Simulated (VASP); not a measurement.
Crystal: BPO4.

```
CELL_PARAMETERS angstrom
-2.16600 2.16600 3.32000
2.16600 -2.16600 3.32000
2.16600 2.16600 -3.32000
ATOMIC_POSITIONS crystal
P 0.00000 0.00000 0.00000
O 0.00700 0.60900 0.87800
O 0.87100 0.99300 0.60200
O 0.73100 0.12900 0.12200
O 0.39100 0.26900 0.39800
B 0.75000 0.25000 0.50000
```

```yaml
Program: VASP 6.6.1
Task: relaxation of cell and atoms
Functional: optB88-vdW
Potentials_or_basis: VASP PAW PBE potentials, release 64 (P, O, B)
Cutoff: 600 eV
k_mesh: 9 × 9 × 9
Occupations: fermi-dirac, width 0.05 eV
Spin: no spin polarisation
```

At the start: pressure 5.1 GPa; volume 10.38 Å³/atom.

Problem. How do energy, volume and symmetry change on relaxing?

Solution. Over 14 steps the energy falls by 16.5 meV/atom and the volume is 10.46 Å³/atom (+0.8 %); space group I-4 (No. 82, to 0.05 Å).

Step by step:
| step | energy change (eV) | largest force (eV/Å) | pressure (GPa) | volume (Å³) |
| --- | --- | --- | --- | --- |
| 1 | 0.0000 | 1.4749 | 5.07 | 62.30 |
| 2 | 0.1836 | 2.7610 | -2.42 | 65.31 |
| 3 | -0.0871 | 0.3422 | 1.61 | 63.33 |
| 4 | -0.0871 | 0.3256 | 1.66 | 63.31 |
| 5 | -0.0852 | 0.3288 | -3.17 | 64.35 |
| 6 | -0.0933 | 0.1294 | -0.64 | 63.79 |
| 7 | -0.0962 | 0.0653 | -0.44 | 63.64 |
| 8 | -0.0974 | 0.0481 | -0.20 | 63.45 |
| 9 | -0.0978 | 0.0628 | -0.07 | 63.31 |
| 10 | -0.0978 | 0.0864 | -0.03 | 63.26 |
| 11 | -0.0980 | 0.0780 | 0.02 | 63.21 |
| 12 | -0.0985 | 0.0553 | 0.15 | 63.06 |
| 13 | -0.0989 | 0.0374 | 0.44 | 62.77 |
| 14 | -0.0991 | 0.0033 | 0.08 | 62.78 |

Final structure:
```xyz
6
Lattice="-2.1675 2.1675 3.3411 2.1675 -2.1675 3.3411 2.1675 2.1675 -3.3411" Properties=species:S:1:pos:R:3 pbc="T T T"
P     0.0000    0.0000    0.0000
O     3.2120    0.6288   -0.8480
O     1.5387    1.0445    4.1890
O    -1.0445    1.5387    2.4931
O     0.6288    1.1229    0.8480
B     0.0000    2.1675    1.6705
```

Caveat: the PAW data sets were made with another functional, which shifts forces and pressure a little.

Run time: the optB88-vdW cell relaxation behind this (6 atoms in its input) took 26 min (wall time) on one MPI rank of AMD EPYC 7R13 (Zen 3). Launch command: `mpirun -np 1 vasp_std > vasp.out`. The host was shared, so the time is rough.
